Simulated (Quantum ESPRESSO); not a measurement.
## Grüneisen parameters and expansion of LiH (Fm-3m)

Which modes of LiH drive its thermal expansion?

Experimental results on record:
- heat capacity C_P per formula unit 28.1 J/mol/K and bulk modulus 33.7 GPa near room temperature (given in “High-Throughput Prediction of Finite-Temperature Properties using the Quasi-Harmonic Approximation”, 2016, arXiv:1603.06924)

Program: Quantum ESPRESSO 7.5. Level of theory: DFT LDA, scalar-relativistic, plane waves, GBRV ultrasoft pseudopotentials. Results are calculated unless marked as measured.

The database entry behind the starting cell differs from later determinations by our own check (the deuteride, about 0.2 % short), so it need not match the best structure at ambient conditions.

## (1) Set-up

Symmetry: Fm-3m, No. 225, cubic system. The conventional cell has a = 4.074 Å, b = 4.074 Å, c = 4.074 Å, α = 90.00°, β = 90.00°, γ = 90.00°. Nearest to Li lie 6 H at 2.04 Å. H has 6 Li at 2.04 Å nearest. Farther neighbours are not listed.

## (2) A first coarse run

Before spending time, one coarse run tells the gap and the pressure of the starting cell.

The input, probe.in:

```
 &control
    calculation='scf',
    prefix='x',
    outdir='./tmp',
    pseudo_dir='./pseudo',
    tprnfor=.true.,
    tstress=.true.,
    verbosity='high',
 /
 &system
    ibrav=0,
    nat=2,
    ntyp=2,
    ecutwfc=45.0,
    ecutrho=270.0,
    occupations='smearing',
    smearing='gaussian',
    degauss=0.01,
 /
 &electrons
    conv_thr=1.0d-07,
    mixing_beta=0.7,
    electron_maxstep=100,
 /
ATOMIC_SPECIES
 Li      6.9400  Li.upf
 H       1.0080  H.upf
CELL_PARAMETERS angstrom
     0.000000000    2.036750000    2.036750000
     2.036750000    0.000000000    2.036750000
     2.036750000    2.036750000    0.000000000
ATOMIC_POSITIONS crystal
 Li     0.000000000   0.000000000   0.000000000
 H      0.500000000   0.500000000   0.500000000
K_POINTS automatic
 8 8 8 0 0 0
```

The run is started by

```console
OMP_NUM_THREADS=1 mpirun -n 8 pw.x -nk 8 -in probe.in > probe.out
```

The program printed:

```text
Program PWSCF v.7.5

     This program is part of the open-source Quantum ESPRESSO suite
     for quantum simulation of materials; please cite
         "P. Giannozzi et al., J. Phys.:Condens. Matter 21 395502 (2009);
         "P. Giannozzi et al., J. Phys.:Condens. Matter 29 465901 (2017);
         "P. Giannozzi et al., J. Chem. Phys. 152 154105 (2020);
     in publications or presentations arising from this work. More details at

     Message from routine setup:
     using ibrav=0 with symmetry is DISCOURAGED, use correct ibrav instead

     G-vector sticks info
     --------------------
     sticks:   dense  smooth     PW     G-vecs:    dense   smooth      PW
     Sum         559     367    121                 8609     4645     893

     Using Slab Decomposition

     bravais-lattice index     =            0
     lattice parameter (alat)  =       5.4432  a.u.
     unit-cell volume          =     114.0354 (a.u.)^3
     number of atoms/cell      =            2
     number of atomic types    =            2
     number of electrons       =         4.00
     number of Kohn-Sham states=            6
     kinetic-energy cutoff     =      45.0000  Ry
     charge density cutoff     =     270.0000  Ry
     scf convergence threshold =      1.0E-07
     mixing beta               =       0.7000
     number of iterations used =            8  plain     mixing
     Exchange-correlation=  SLA  PZ   NOGX NOGC
                           (   1   1   0   0   0   0   0)

     celldm(1)=   5.443166  celldm(2)=   0.000000  celldm(3)=   0.000000
     celldm(4)=   0.000000  celldm(5)=   0.000000  celldm(6)=   0.000000

     crystal axes: (cart. coord. in units of alat)
               a(1) = (   0.000000   0.707107   0.707107 )
               a(2) = (   0.707107   0.000000   0.707107 )
               a(3) = (   0.707107   0.707107   0.000000 )

     reciprocal axes: (cart. coord. in units 2 pi/alat)
               b(1) = ( -0.707107  0.707107  0.707107 )
               b(2) = (  0.707107 -0.707107  0.707107 )
               b(3) = (  0.707107  0.707107 -0.707107 )

     PseudoPot. # 1 for Li read from file:
     ./pseudo/Li.upf
     Pseudo is Ultrasoft, Zval =  3.0
     Using radial grid of  751 points,  5 beta functions with:
                l(1) =   0
                l(2) =   0
                l(3) =   0
                l(4) =   1
                l(5) =   1
     Q(r) pseudized with 10 coefficients,  rinner =    1.150   1.150   1.150

     PseudoPot. # 2 for H  read from file:
     ./pseudo/H.upf
     Pseudo is Ultrasoft, Zval =  1.0
     Using radial grid of  615 points,  2 beta functions with:
                l(1) =   0
                l(2) =   0
     Q(r) pseudized with  8 coefficients,  rinner =    0.700

     atomic species   valence    mass     pseudopotential
     Li                3.00     6.94000     Li( 1.00)
     H                 1.00     1.00800     H ( 1.00)

     48 Sym. Ops., with inversion, found

                                    s                        frac. trans.

      isym =  1     identity

 cryst.   s( 1) = (     1          0          0      )
                  (     0          1          0      )
                  (     0          0          1      )

 cart.    s( 1) = (  1.0000000 -0.0000000  0.0000000 )
                  ( -0.0000000  1.0000000  0.0000000 )
                  ( -0.0000000  0.0000000  1.0000000 )

      isym =  2     180 deg rotation - cart. axis [0,0,1]

 cryst.   s( 2) = (     0          1         -1      )
                  (     1          0         -1      )
                  (     0          0         -1      )

 cart.    s( 2) = ( -1.0000000  0.0000000  0.0000000 )
                  (  0.0000000 -1.0000000  0.0000000 )
                  (  0.0000000 -0.0000000  1.0000000 )

      isym =  3     180 deg rotation - cart. axis [0,1,0]

 cryst.   s( 3) = (     0         -1          1      )
                  (     0         -1          0      )
                  (     1         -1          0      )

 cart.    s( 3) = ( -1.0000000 -0.0000000 -0.0000000 )
                  (  0.0000000  1.0000000 -0.0000000 )
                  (  0.0000000  0.0000000 -1.0000000 )

      isym =  4     180 deg rotation - cart. axis [1,0,0]

 cryst.   s( 4) = (    -1          0          0      )
                  (    -1          0          1      )
                  (    -1          1          0      )

 cart.    s( 4) = (  1.0000000  0.0000000 -0.0000000 )
                  ( -0.0000000 -1.0000000 -0.0000000 )
                  ( -0.0000000 -0.0000000 -1.0000000 )

      isym =  5     180 deg rotation - cart. axis [1,1,0]

 cryst.   s( 5) = (    -1          0          1      )
[...]
cart.    s( 5) = ( -0.0000000  1.0000000 -0.0000000 )
[...]
isym =  6     180 deg rotation - cart. axis [1,-1,0]

 cryst.   s( 6) = (     0         -1          0      )
[...]
cart.    s( 6) = (  0.0000000 -1.0000000 -0.0000000 )
[...]
isym =  7      90 deg rotation - cart. axis [0,0,-1]

 cryst.   s( 7) = (     0          1          0      )
[...]
cart.    s( 7) = (  0.0000000  1.0000000  0.0000000 )
[...]
isym =  8      90 deg rotation - cart. axis [0,0,1]

 cryst.   s( 8) = (     1          0         -1      )
[...]
cart.    s( 8) = ( -0.0000000 -1.0000000  0.0000000 )
[...]
isym =  9     180 deg rotation - cart. axis [1,0,1]

 cryst.   s( 9) = (    -1          1          0      )
[...]
cart.    s( 9) = (  0.0000000  0.0000000  1.0000000 )
[...]
isym = 10     180 deg rotation - cart. axis [-1,0,1]

 cryst.   s(10) = (     0          0         -1      )
[...]
cart.    s(10) = ( -0.0000000  0.0000000 -1.0000000 )
[...]
isym = 11      90 deg rotation - cart. axis [0,1,0]

 cryst.   s(11) = (     0          0          1      )
[...]
cart.    s(11) = ( -0.0000000 -0.0000000  1.0000000 )
[...]
isym = 12      90 deg rotation - cart. axis [0,-1,0]

 cryst.   s(12) = (     1         -1          0      )
[...]
cart.    s(12) = (  0.0000000 -0.0000000 -1.0000000 )
[...]
isym = 13     180 deg rotation - cart. axis [0,1,1]

 cryst.   s(13) = (     1          0          0      )
[...]
cart.    s(13) = ( -1.0000000  0.0000000 -0.0000000 )
[...]
isym = 14     180 deg rotation - cart. axis [0,1,-1]

[...]
occupation numbers
     1.0000   1.0000   0.0000   0.0000   0.0000   0.0000

          k = 0.2652 0.0884-0.0884 (   576 PWs)   bands (ev):

   -43.0790  -4.0195  10.8963  13.6740  14.1041  17.3985

     occupation numbers
     1.0000   1.0000   0.0000   0.0000   0.0000   0.0000

          k = 0.3536 0.1768-0.1768 (   588 PWs)   bands (ev):

   -43.0636  -2.9756   7.2916  12.2840  13.7321  16.3542

     occupation numbers
     1.0000   1.0000   0.0000   0.0000   0.0000   0.0000

          k =-0.2652-0.4419 0.4419 (   580 PWs)   bands (ev):

[...]
occupation numbers
[...]
k =-0.1768-0.3536 0.3536 (   581 PWs)   bands (ev):

[...]
occupation numbers
[...]
k =-0.0884-0.2652 0.2652 (   582 PWs)   bands (ev):

[...]
occupation numbers
[...]
k = 0.0000-0.1768 0.1768 (   576 PWs)   bands (ev):

[...]
occupation numbers
[...]
k = 0.3536 0.0000 0.0000 (   576 PWs)   bands (ev):

[...]
occupation numbers
[...]
k = 0.4419 0.0884-0.0884 (   581 PWs)   bands (ev):

[...]
occupation numbers
[...]
k =-0.1768-0.5303 0.5303 (   579 PWs)   bands (ev):

[...]
occupation numbers
[...]
k =-0.0884-0.4419 0.4419 (   581 PWs)   bands (ev):

[...]
occupation numbers
[...]
k = 0.0000-0.3536 0.3536 (   590 PWs)   bands (ev):

[...]
k = 0.5303-0.0000 0.0000 (   576 PWs)   bands (ev):

[...]
k =-0.0884-0.6187 0.6187 (   586 PWs)   bands (ev):

[...]
k = 0.0000-0.5303 0.5303 (   588 PWs)   bands (ev):

[...]
k =-0.7071 0.0000 0.0000 (   588 PWs)   bands (ev):

[...]
k = 0.3536 0.1768 0.0000 (   584 PWs)   bands (ev):

[...]
occupation numbers
[...]
k =-0.2652-0.4419 0.6187 (   579 PWs)   bands (ev):

[...]
occupation numbers
[...]
k =-0.1768-0.3536 0.5303 (   578 PWs)   bands (ev):

[...]
occupation numbers
[...]
k =-0.1768-0.5303 0.7071 (   577 PWs)   bands (ev):

[...]
occupation numbers
[...]
k =-0.0884-0.4419 0.6187 (   581 PWs)   bands (ev):

[...]
occupation numbers
[...]
k = 0.0000-0.3536 0.5303 (   578 PWs)   bands (ev):

[...]
occupation numbers
     1.0000   1.0000   0.0000   0.0000   0.0000   0.0000

          k =-0.7071 0.1768-0.0000 (   582 PWs)   bands (ev):

   -43.0427   0.2488   3.5758   7.9214  10.9998  16.8806

     occupation numbers
     1.0000   1.0000   0.0000   0.0000   0.0000   0.0000

          k =-0.7071 0.3536 0.0000 (   604 PWs)   bands (ev):

   -43.0426   0.1363   5.2308   5.2308  11.4732  17.0968

     occupation numbers
     1.0000   1.0000   0.0000   0.0000   0.0000   0.0000

     the Fermi energy is     1.4646 ev

!    total energy              =     -15.51156190 Ry
     estimated scf accuracy    <          8.6E-09 Ry
     smearing contrib. (-TS)   =      -0.00000000 Ry
     internal energy E=F+TS    =     -15.51156190 Ry

     The total energy is F=E-TS. E is the sum of the following terms:
     one-electron contribution =      -8.09342342 Ry
     hartree contribution      =       3.30377811 Ry
     xc contribution           =      -3.91646278 Ry
     ewald contribution        =      -6.80545381 Ry

     convergence has been achieved in   5 iterations

     Forces acting on atoms (cartesian axes, Ry/au):

     atom    1 type  1   force =     0.00000000    0.00000000   -0.00000000
     atom    2 type  2   force =     0.00000000    0.00000000   -0.00000000
     The non-local contrib.  to forces
     atom    1 type  1   force =    -0.00000000    0.00000000    0.00000000
     atom    2 type  2   force =     0.00000000   -0.00000000   -0.00000000
     The ionic contribution  to forces
     atom    1 type  1   force =     0.00000000    0.00000000    0.00000000
     atom    2 type  2   force =     0.00000000   -0.00000000    0.00000000
     The local contribution  to forces
     atom    1 type  1   force =    -0.00000000   -0.00000000   -0.00000000
     atom    2 type  2   force =    -0.00000000   -0.00000000   -0.00000000
     The core correction contribution to forces
     atom    1 type  1   force =     0.00000000    0.00000000    0.00000000
     atom    2 type  2   force =     0.00000000    0.00000000    0.00000000
     The Hubbard contrib.    to forces
     atom    1 type  1   force =     0.00000000    0.00000000    0.00000000
     atom    2 type  2   force =     0.00000000    0.00000000    0.00000000
     The SCF correction term to forces
     atom    1 type  1   force =    -0.00000000    0.00000000   -0.00000000
     atom    2 type  2   force =     0.00000000    0.00000000    0.00000000

     Total force =     0.000000     Total SCF correction =     0.000000

     Computing stress (Cartesian axis) and pressure

          total   stress  (Ry/bohr**3)                   (kbar)     P=      -40.43
  -0.00027481   0.00000000  -0.00000000          -40.43        0.00       -0.00
   0.00000000  -0.00027481  -0.00000000            0.00      -40.43       -0.00
  -0.00000000  -0.00000000  -0.00027481           -0.00       -0.00      -40.43

     kinetic stress (kbar)   3609.50     -0.00     -0.00
                               -0.00   3609.50     -0.00
                               -0.00     -0.00   3609.50

     local   stress (kbar)    632.16      0.00      0.00
                                0.00    632.16     -0.00
                                0.00     -0.00    632.16

     nonloc. stress (kbar)  -1207.13     -0.00     -0.00
                               -0.00  -1207.13     -0.00
                               -0.00     -0.00  -1207.13

     hartree stress (kbar)   1420.62     -0.00      0.00
                               -0.00   1420.62      0.00
                                0.00      0.00   1420.62

     exc-cor stress (kbar)  -1569.24      0.00      0.00
                                0.00  -1569.24      0.00
                                0.00      0.00  -1569.24

     corecor stress (kbar)      0.00      0.00      0.00
                                0.00      0.00      0.00
                                0.00      0.00      0.00

     ewald   stress (kbar)  -2926.33      0.00      0.00
                                0.00  -2926.33      0.00
                                0.00      0.00  -2926.33

     hubbard stress (kbar)      0.00      0.00      0.00
                                0.00      0.00      0.00
                                0.00      0.00      0.00

     DFT-D   stress (kbar)      0.00      0.00      0.00
[...]
XDM     stress (kbar)      0.00      0.00      0.00
[...]
dft-nl  stress (kbar)      0.00      0.00      0.00
                                0.00      0.00      0.00
                                0.00      0.00      0.00

     TS-vdW  stress (kbar)      0.00      0.00      0.00
                                0.00      0.00      0.00
                                0.00      0.00      0.00

     MDB     stress (kbar)      0.00      0.00      0.00
                                0.00      0.00      0.00
                                0.00      0.00      0.00

     3D-RISM stress (kbar)      0.00      0.00      0.00
                                0.00      0.00      0.00
                                0.00      0.00      0.00

     Writing all to output data dir ./tmp/x.save/ :
     XML data file, charge density, pseudopotentials, collected wavefunctions

   JOB DONE.
```

The job ended after 0.87 s (8 MPI ranks of Arm Neoverse V2, shared host; 6.2 s of CPU time).

This step gave:

```
volume per atom   : 8.449 Å³
pressure          : -4.043 GPa
gap on the k-mesh : 2.654 eV
```

The start is under -4.0 GPa at this level and looks like an insulator or semiconductor on this mesh.

(Continued in part 2 of 8.)

[Logs are printed without paths, hosts, clocks, repeated set-up lines and the standing remarks that a program may print on its own settings, such as how far it seeks lower states.]

[Hosts, paths, dates, database ids (printed as entryN), source tags and the programs' standing remarks are cut or masked in the printed files.]

[A step with changed settings may run another functional than the one named; its input shows which.]

[Of the runs on displaced cells, only some may be shown.]
